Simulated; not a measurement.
ZnPt₃ (Pm-3m) under several functionals

Plane-wave DFT with scalar-relativistic PAW potentials. The same structure was relaxed (cell and atoms, symmetry kept) in separate runs at each level. No spin polarisation.

```csv
level,cutoff (eV),k mesh,V (Å³/atom),a (Å),B0 (GPa)
PBE+D3(BJ),420,12×12×12,14.653,3.884,–
r2SCAN,500,12×12×12,14.774,3.895,235
PBE,420,12×12×12,15.162,3.929,–
```

Task: Where does PBEsol (420 eV, k mesh 12×12×12) fall?

Result: V (Å³/atom) 14.544, a (Å) 3.875. Its volume is the smallest of the set. The usual order of volumes, PBEsol < PBE, holds here (14.544, 15.162 Å³/atom). As a rule PBEsol, built on the gradient expansion of slowly varying densities, lies between LDA and PBE; PBE's stronger gradient term for exchange weakens bonds. Adding D3 to PBE changes the volume by -3.4 %; the term is attractive, so it pulls cells in. In metals the pairwise form ignores screening by the conduction electrons and often pulls in too far. r2SCAN lies 2.6 % under PBE in volume.

Spin–orbit coupling is left out, which can shift energies with elements as heavy as these.

Time and hardware: 8 of the runs behind this (inputs of 4 atoms) took 21 to 83 s of wall time each (median 38 s), on one thread of Arm Neoverse V1 or Arm Neoverse V2. The hosts were shared, and the program was a development build.
